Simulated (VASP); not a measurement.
# CsH (Pm-3m) in VASP: further runs

The runs below take CsH through single point, with PBE.

Everything below comes from runs of VASP 6.6.1. Logs are shortened: lines on timing, memory, paths and dates and some standing lists are left out, and cuts for length are marked.

## (1) The crystal as given

It takes space group Pm-3m (No. 221, cubic). The conventional cell has a = 3.818 Å, b = 3.818 Å, c = 3.818 Å, α = 90.00°, β = 90.00°, γ = 90.00°. Around Cs (site symmetry m-3m) lie 8 H at 3.31 Å. Around H (site symmetry m-3m) lie 8 Cs at 3.31 Å.

The cell comes from a database or a generator and needn't be the stable form of this composition.

## (2) Single point, PBE

Contents of INCAR:

```
ADDGRID = F ; ALGO = Normal
EDIFF = 1E-6 ; ENCUT = 450
GGA = PE ; ISIF = 2
ISMEAR = 0 ; LASPH = T
LCHARG = F ; LREAL = F
LWAVE = F ; NBANDS = 12
NELM = 100 ; PREC = Accurate
SIGMA = 0.5
```

Contents of KPOINTS:

```
k-points
0
Gamma
  4 4 4
```

Contents of POSCAR:

```
CsH
1.0
    3.8184085400      0.0000000000      0.0000000000
    0.0000000000      3.8184085400      0.0000000000
    0.0000000000      0.0000000000      3.8184085400
Cs H
1 1
Direct
    0.0000000000      0.0000000000      0.0000000000
    0.5000000000      0.5000000000      0.5000000000
```

Potentials or basis: VASP PAW PBE potentials, release 64 (Cs_sv, H).

Launch:

```bash
$ cat potpaw_PBE.64/Cs_sv/POTCAR potpaw_PBE.64/H/POTCAR > POTCAR
$ mpirun -np 1 vasp_std > vasp.out
```

OUTCAR:

```text
EDIFF = 1E-6
   ENCUT = 450
   GGA = PE
   ISIF = 2
   ISMEAR = 0
   LASPH = T
   LREAL = F
   NELM = 100
   PREC = Accurate

 Found     10 irreducible k-points:

 Following reciprocal coordinates:
            Coordinates               Weight
  0.000000  0.000000  0.000000      1.000000
  0.250000  0.000000  0.000000      6.000000
  0.500000  0.000000  0.000000      3.000000
  0.250000  0.250000  0.000000     12.000000
  0.500000  0.250000  0.000000     12.000000
  0.500000  0.500000  0.000000      3.000000
   k-points           NKPTS =     10   k-points in BZ     NKDIM =     10   number of bands    NBANDS=     12
   number of dos      NEDOS =    301   number of ions     NIONS =      2
   total plane-waves  NPLWV =  21952
   dimension x,y,z NGX =    28 NGY =   28 NGZ =   28
   dimension x,y,z NGXF=    56 NGYF=   56 NGZF=   56
   ions per type =               1   1
   NGX,Y,Z   is equivalent  to a cutoff of  12.19, 12.19, 12.19 a.u.
   NGXF,Y,Z  is equivalent  to a cutoff of  24.38, 24.38, 24.38 a.u.
 SYSTEM =  unknown system
   PREC   = accura    normal or accurate (medium, high low for compatibility)
   ISTART =      0    job   : 0-new  1-cont  2-samecut
   ICHARG =      2    charge: 1-file 2-atom 10-const
   ISPIN  =      1    spin polarized calculation?
   LNONCOLLINEAR =      F non collinear calculations
   LSORBIT =      F    spin-orbit coupling
   LASPH  =      T    aspherical Exc in radial PAW
   ENCUT  =  450.0 eV  33.07 Ry    5.75 a.u.   6.60  6.60  6.60*2*pi/ulx,y,z
   NELM   =    100;   NELMIN=  2; NELMDL= -5     # of ELM steps
   EDIFF  = 0.1E-05   stopping-criterion for ELM
   LREAL  =      F    real-space projection
   EDIFFG = 0.1E-04   stopping-criterion for IOM
   NSW    =      0    number of steps for IOM
   IBRION =     -1    ionic relax: 0-MD 1-quasi-New 2-CG
   NFREE  =      0    steps in history (QN), initial steepest desc. (CG)
   ISIF   =      2    stress and relaxation
   ISYM   =      2    0-nonsym 1-usesym 2-fastsym
   POTIM  = 0.5000    time-step for ionic-motion
   TEBEG  =    0.0;   TEEND  =   0.0 temperature during run
   PSTRESS=    0.0 pullay stress
   NELECT =      10.0000    total number of electrons
   NUPDOWN=      -1.0000    fix difference up-down
   EMIN   =  10.00;   EMAX   =-10.00  energy-range for DOS
   EFERMI =   0.00;   METHOD = LEGACY
   ISMEAR =     0;   SIGMA  =   0.50  broadening in eV -4-tet -1-fermi 0-gaus
   EFERMI_NEDOS =   21; number of points for ismear=-14 and -15
   IALGO  =     38    algorithm
   IMIX   =      4    mixing-type and parameters
     AMIX     =   0.40;   BMIX     =  1.00
     AMIX_MAG =   1.60;   BMIX_MAG =  1.00
  volume/ion in A,a.u.               =      27.84       187.85
  Fermi-wavevector in a.u.,A,eV,Ry     =   0.923689  1.745519 11.608509  0.853201
  Thomas-Fermi vector in A             =   2.049353
   LORBIT       =      0    0 simple, 1 ext, 2 COOP (PROOUT), +10 PAW based schemes
   GGA     = PE    functional components
   LHFCALC =     F    Hartree Fock is set to
   AEXX    =    0.0000 exact exchange contribution
   IVDW    =     0    specifies the selected vdW correction
   LEPSILON=     F    determine dielectric tensor
   LRPA    =     F    only Hartree local field effects (RPA)
 non-spin polarized calculation
 Gauss-broadening in eV      SIGMA  =   0.50
  energy-cutoff  :      450.00
  volume of cell :       55.67
 maximum number of plane-waves:      1228
 NGX is ok and might be reduce to    28
   NGX = 13   NGY = 13   NGZ = 13

 number of electron      10.0000000 magnetization

 Free energy of the ion-electron system (eV)
  ---------------------------------------------------
  ext. energy  EPLUGINS =         0.00000000
  ---------------------------------------------------
  free energy    TOTEN  =        -4.44273010 eV

  energy without entropy =       -4.44271137  energy(sigma->0) =       -4.44272073

 E-fermi :   1.9696     XC(G=0):  -7.9415

 val. band max:        0.7104183794   @ k =   0.5000   0.5000   0.5000
 cond. band min:       3.3425429772   @ k =   0.5000   0.0000   0.0000
 fundamental gap:      2.6321245977
 Fermi energy:         1.9695709858

 k-point     1 :       0.0000    0.0000    0.0000
  band No.  band energies     occupation
      1     -21.1318      2.00000
      2      -7.2111      2.00000
      3      -7.2111      2.00000
      4      -7.2111      2.00000
      5      -1.2717      2.00000
      6       4.0521      0.00000
      7       4.0521      0.00000
      8       7.8508      0.00000
      9      10.0911      0.00000
     10      10.0911      0.00000
     11      10.0911      0.00000
     12      11.1153      0.00000

 k-point     2 :       0.2500    0.0000    0.0000
  band No.  band energies     occupation
      1     -21.0555      2.00000
      2      -8.0410      2.00000
      3      -7.1355      2.00000
      4      -7.1355      2.00000
      5      -0.4868      2.00000
      6       4.3945      0.00000
      7       4.4794      0.00000
      8       7.6579      0.00000
      9       7.8503      0.00000
     10       7.8503      0.00000
     11      10.2938      0.00000
     12      12.0927      0.00000

 k-point     3 :       0.5000    0.0000    0.0000
  band No.  band energies     occupation
      1     -20.9766      2.00000
      2      -8.7153      2.00000
      3      -7.0573      2.00000
      4      -7.0573      2.00000
      5       0.4481      1.99998
      6       3.3425      0.00010
      7       4.8330      0.00000
      8       6.7870      0.00000
      9       6.7870      0.00000
     10      10.3791      0.00000
     11      10.5227      0.00000
     12      11.2117      0.00000

 k-point     4 :       0.2500    0.2500    0.0000
  band No.  band energies     occupation
      1     -20.9810      2.00000
      2      -7.9713      2.00000
      3      -7.8632      2.00000
      4      -7.0632      2.00000
      5      -0.1713      2.00000
      6       4.3356      0.00000
      7       6.0025      0.00000
      8       6.5610      0.00000
      9       7.9268      0.00000
     10       8.1622      0.00000
     11       8.6353      0.00000
     12      10.4536      0.00000

 k-point     5 :       0.5000    0.2500    0.0000
  band No.  band energies     occupation
      1     -20.9041      2.00000
      2      -8.5666      2.00000
      3      -7.7870      2.00000
      4      -6.9885      2.00000
      5      -0.0277      2.00000
      6       4.3088      0.00000
      7       6.2634      0.00000
      8       6.2818      0.00000
      9       7.1761      0.00000
     10       8.7478      0.00000
     11       9.5737      0.00000
     12      11.3544      0.00000

 k-point     6 :       0.5000    0.5000    0.0000
  band No.  band energies     occupation
      1     -20.8292      2.00000
      2      -8.4052      2.00000
      3      -8.4052      2.00000
      4      -6.9177      2.00000
      5      -0.5399      2.00000
      6       5.1232      0.00000
      7       7.0006      0.00000
      8       7.5404      0.00000
      9       7.5404      0.00000
     10       7.7066      0.00000
     11       7.7066      0.00000
     12      12.2797      0.00000

 [... further k-points ...]

------------------------ aborting loop because EDIFF is reached ----------------------------------------

  FORCE on cell =-STRESS in cart. coord.  units (eV):
  Direction    XX          YY          ZZ          XY          YZ          ZX
  --------------------------------------------------------------------------------------
  -------------------------------------------------------------------------------------
  Total        0.1303225      0.1303225      0.1303225      0.0000000      0.0000000      0.0000000
  in kB        3.7504459      3.7504459      3.7504459      0.0000000      0.0000000      0.0000000
  external PRESSURE =       3.7504459 kB  Pullay stress =       0.0000000 kB

 VOLUME and BASIS-vectors are now :
 -----------------------------------------------------------------------------
  energy-cutoff  :      450.00
  volume of cell :       55.67
      direct lattice vectors                 reciprocal lattice vectors
     3.818408540  0.000000000  0.000000000     0.261889211  0.000000000  0.000000000
     0.000000000  3.818408540  0.000000000     0.000000000  0.261889211  0.000000000
     0.000000000  0.000000000  3.818408540     0.000000000  0.000000000  0.261889211

 POSITION                                       TOTAL-FORCE (eV/Angst)
 -----------------------------------------------------------------------------------
      0.00000      0.00000      0.00000         0.000000      0.000000      0.000000
      1.90920      1.90920      1.90920         0.000000      0.000000      0.000000
 -----------------------------------------------------------------------------------
    total drift:                                0.000000      0.000000      0.000000

  FREE ENERGIE OF THE ION-ELECTRON SYSTEM (eV)
  ---------------------------------------------------
  free  energy   TOTEN  =        -4.4427301016 eV

  energy  without entropy=       -4.4427113680  energy(sigma->0) =       -4.44272073
```

OSZICAR:

```text
N       E                     dE             d eps       ncg     rms          rms(c)
DAV:   1     0.412475774737E+02    0.41248E+02   -0.39185E+03   240   0.633E+02
DAV:   2    -0.231372442595E+01   -0.43561E+02   -0.41919E+02   292   0.112E+02
DAV:   3    -0.518580039231E+01   -0.28721E+01   -0.28680E+01   296   0.309E+01
DAV:   4    -0.520199756800E+01   -0.16197E-01   -0.16196E-01   260   0.275E+00
DAV:   5    -0.520205107524E+01   -0.53507E-04   -0.53507E-04   316   0.165E-01    0.351E+00
DAV:   6    -0.456843645429E+01    0.63361E+00   -0.66687E-01   260   0.282E+00    0.144E+00
DAV:   7    -0.443228996548E+01    0.13615E+00   -0.64900E-01   268   0.265E+00    0.582E-01
DAV:   8    -0.444900460024E+01   -0.16715E-01   -0.62771E-02   256   0.928E-01    0.345E-01
DAV:   9    -0.444261980182E+01    0.63848E-02   -0.15840E-02   260   0.417E-01    0.435E-02
DAV:  10    -0.444271948920E+01   -0.99687E-04   -0.12208E-03   280   0.143E-01    0.195E-02
DAV:  11    -0.444272673375E+01   -0.72446E-05   -0.94177E-06   284   0.184E-02    0.902E-03
DAV:  12    -0.444272954463E+01   -0.28109E-05   -0.65783E-06   296   0.107E-02    0.588E-03
DAV:  13    -0.444273010163E+01   -0.55700E-06   -0.17145E-06   268   0.504E-03
   1 F= -.44427301E+01 E0= -.44427207E+01  d E =-.187337E-04
```

stdout:

```text
POSCAR found type information on POSCAR CsH
 POSCAR found :  2 types and       2 ions
 scaLAPACK will be used
 LDA part: xc-table for (Slater+PW92), standard interpolation
 POSCAR, INCAR and KPOINTS ok, starting setup
 FFT: planning ... GRIDC
 FFT: planning ... GRID_SOFT
 FFT: planning ... GRID
 WAVECAR not read
 entering main loop
```

It took 4.8 s on 1 thread of Intel Xeon Platinum 8488C (Sapphire Rapids), shared host; peak memory 0.14 GiB.

These settings aren't checked as converged: the numbers below hold their error.

What came out:

- Free energy: -4.4427 eV
- Pressure: 0.4 GPa
- Band gap on the k mesh: 2.63 eV, indirect (least direct gap 2.72 eV)

Caveat: spin-orbit coupling is left out, which moves the levels of the heavy elements.

## (3) Single point, PBE

Edit INCAR of step 2 so:

```diff
@@ -7,2 +7,2 @@
 NELM = 100 ; PREC = Accurate
-SIGMA = 0.5
+SIGMA = 0.2
```

KPOINTS is that of step 2.

POSCAR is that of step 2.

Potentials or basis: VASP PAW PBE potentials, release 64 (Cs_sv, H).

Launch:

```bash
$ cat potpaw_PBE.64/Cs_sv/POTCAR potpaw_PBE.64/H/POTCAR > POTCAR
$ mpirun -np 1 vasp_std > vasp.out
```

It took 4.6 s on 1 thread of Intel Xeon Platinum 8488C (Sapphire Rapids), shared host; peak memory 0.15 GiB.

These settings aren't checked as converged: the numbers below hold their error.

Results:

```
Free energy            : -4.4427 eV
Pressure               : 0.4 GPa
Band gap on the k mesh : 2.63 eV, indirect (least direct gap 2.72 eV)
```

Caveat: spin-orbit coupling is left out, which moves the levels of the heavy elements.

## (4) Single point, PBE

Edit INCAR of step 3 so:

```diff
@@ -7,2 +7,2 @@
 NELM = 100 ; PREC = Accurate
-SIGMA = 0.2
+SIGMA = 0.01
```

KPOINTS is that of step 3.

POSCAR is that of step 3.

Potentials or basis: VASP PAW PBE potentials, release 64 (Cs_sv, H).

Launch:

```bash
$ cat potpaw_PBE.64/Cs_sv/POTCAR potpaw_PBE.64/H/POTCAR > POTCAR
$ mpirun -np 1 vasp_std > vasp.out
```

OUTCAR:

```text
EDIFF = 1E-6
   ENCUT = 450
   GGA = PE
   ISIF = 2
   ISMEAR = 0
   LASPH = T
   LREAL = F
   NELM = 100
   PREC = Accurate

 Found     10 irreducible k-points:

 Following reciprocal coordinates:
            Coordinates               Weight
  0.000000  0.000000  0.000000      1.000000
  0.250000  0.000000  0.000000      6.000000
  0.500000  0.000000  0.000000      3.000000
  0.250000  0.250000  0.000000     12.000000
  0.500000  0.250000  0.000000     12.000000
[... 165 lines left out ...]

 [... further k-points ...]

------------------------ aborting loop because EDIFF is reached ----------------------------------------

  FORCE on cell =-STRESS in cart. coord.  units (eV):
  Direction    XX          YY          ZZ          XY          YZ          ZX
  --------------------------------------------------------------------------------------
  -------------------------------------------------------------------------------------
  Total        0.1303131      0.1303131      0.1303131     -0.0000000      0.0000000      0.0000000
  in kB        3.7501752      3.7501752      3.7501752     -0.0000000      0.0000000      0.0000000
  external PRESSURE =       3.7501752 kB  Pullay stress =       0.0000000 kB

 VOLUME and BASIS-vectors are now :
 -----------------------------------------------------------------------------
  energy-cutoff  :      450.00
  volume of cell :       55.67
      direct lattice vectors                 reciprocal lattice vectors
     3.818408540  0.000000000  0.000000000     0.261889211  0.000000000  0.000000000
     0.000000000  3.818408540  0.000000000     0.000000000  0.261889211  0.000000000
     0.000000000  0.000000000  3.818408540     0.000000000  0.000000000  0.261889211

 POSITION                                       TOTAL-FORCE (eV/Angst)
 -----------------------------------------------------------------------------------
      0.00000      0.00000      0.00000         0.000000      0.000000      0.000000
      1.90920      1.90920      1.90920         0.000000      0.000000      0.000000
 -----------------------------------------------------------------------------------
    total drift:                               -0.000000      0.000000      0.000000

  FREE ENERGIE OF THE ION-ELECTRON SYSTEM (eV)
  ---------------------------------------------------
  free  energy   TOTEN  =        -4.4427290103 eV

  energy  without entropy=       -4.4427290103  energy(sigma->0) =       -4.44272901
```

OSZICAR:

```text
N       E                     dE             d eps       ncg     rms          rms(c)
DAV:   1     0.412733792484E+02    0.41273E+02   -0.39185E+03   240   0.633E+02
DAV:   2    -0.231372442593E+01   -0.43587E+02   -0.42062E+02   292   0.112E+02
DAV:   3    -0.518580039230E+01   -0.28721E+01   -0.28680E+01   296   0.309E+01
DAV:   4    -0.520199756798E+01   -0.16197E-01   -0.16196E-01   260   0.275E+00
DAV:   5    -0.520205107520E+01   -0.53507E-04   -0.53507E-04   316   0.165E-01    0.351E+00
DAV:   6    -0.456843644716E+01    0.63361E+00   -0.66687E-01   260   0.282E+00    0.144E+00
DAV:   7    -0.443228801698E+01    0.13615E+00   -0.64900E-01   268   0.265E+00    0.582E-01
DAV:   8    -0.444899926274E+01   -0.16711E-01   -0.62755E-02   256   0.928E-01    0.345E-01
DAV:   9    -0.444261876678E+01    0.63805E-02   -0.15830E-02   260   0.416E-01    0.435E-02
DAV:  10    -0.444271840119E+01   -0.99634E-04   -0.12201E-03   280   0.143E-01    0.195E-02
DAV:  11    -0.444272564325E+01   -0.72421E-05   -0.94156E-06   284   0.184E-02    0.902E-03
DAV:  12    -0.444272845313E+01   -0.28099E-05   -0.65624E-06   296   0.107E-02    0.588E-03
DAV:  13    -0.444272901034E+01   -0.55721E-06   -0.17130E-06   268   0.504E-03
   1 F= -.44427290E+01 E0= -.44427290E+01  d E =-.932153E-61
```

stdout:

```text
POSCAR found type information on POSCAR CsH
 POSCAR found :  2 types and       2 ions
 scaLAPACK will be used
 LDA part: xc-table for (Slater+PW92), standard interpolation
 POSCAR, INCAR and KPOINTS ok, starting setup
 FFT: planning ... GRIDC
 FFT: planning ... GRID_SOFT
 FFT: planning ... GRID
 WAVECAR not read
 entering main loop
```

Wall time 4.9 s (1 thread of Intel Xeon Platinum 8488C (Sapphire Rapids), shared host); peak memory 0.15 GiB.

These settings aren't checked as converged: the numbers below hold their error.

What came out:

```yaml
Free_energy: -4.4427 eV
Pressure: 0.4 GPa
Band_gap_on_the_k_mesh: 2.63 eV, indirect (least direct gap 2.72 eV)
```

Caveat: spin-orbit coupling is left out, which moves the levels of the heavy elements.
